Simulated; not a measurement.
YF$_{3}$: checking an input

System: YF$_{3}$, a measured crystal structure (space group Pnma); the cell holds 16 atoms. Source: COD entry 9017377, which need not be the ambient phase.

Method: DFT, PBE, PAW, plane waves, scalar-relativistic.

```yaml
crystal:
  lattice:
    - [6.3537, 0.0, 0.0]
    - [0.0, 6.8545, 0.0]
    - [0.0, 0.0, 4.3953]
  atoms:
    - { symbol: "Y", position: [0.3673, 0.25, 0.0591] }
    - { symbol: "Y", position: [0.1327, 0.75, 0.5591] }
    - { symbol: "Y", position: [0.8673, 0.25, 0.4409] }
    - { symbol: "Y", position: [0.6327, 0.75, 0.9409] }
    - { symbol: F, position: [0.5227, 0.25, 0.591] }
    - { symbol: F, position: [0.9773, 0.75, 0.091] }
    - { symbol: F, position: [0.0227, 0.25, 0.909] }
    - { symbol: F, position: [0.4773, 0.75, 0.409] }
    - { symbol: F, position: [0.1652, 0.0643, 0.3755] }
    - { symbol: F, position: [0.3348, 0.9357, 0.8755] }
    - { symbol: F, position: [0.6652, 0.4357, 0.1245] }
    - { symbol: F, position: [0.8348, 0.5643, 0.6245] }
    - { symbol: F, position: [0.8348, 0.9357, 0.6245] }
    - { symbol: F, position: [0.6652, 0.0643, 0.1245] }
    - { symbol: F, position: [0.3348, 0.5643, 0.8755] }
    - { symbol: F, position: [0.1652, 0.4357, 0.3755] }
hamiltonian:
  xc: pbe
  pseudopotentials: { kind: paw }
basis:
  ecutwfc: 420
kpoints:
  mp_grid: { grid: [3, 3, 5] }
scf:
  occupations: { method: fermi_dirac, width: 0.02 }
  lower_state_search: "off"
  algorithm: density_mixing
  max_iter: 70
  mixing: { algorithm: anderson, ndim: 8, beta: 2.0 }
output:
  forces: true
  stress: true
```

Gaps of semilocal functionals run low against measured ones.

Launched as:
```sh
dft run input.yaml --threads 2 --pin off --max-ram 5120MiB --backend cpu --events-out ev --progress --plain --runs-dir out
```

Machine: 2 threads of Intel(R) Xeon(R) Processor @ 2.50GHz (Skylake/Cascade Lake), on a shared host.

Task: Does the program run this input?

Result: No, it refuses it: invalid value for `scf.mixing.beta`: must be finite and in (0, 1]; got 2

Task: What has to change?

Result: The setting at fault is “Anderson, β 2.0, history 8”: with the default settings (MSR1 mixing, preconditioner Resta) the same cell converges in 6 iterations, with a gap of 7.92 eV on the k-mesh. Changes that cure it: β lowered to 0.5 (6 iterations).
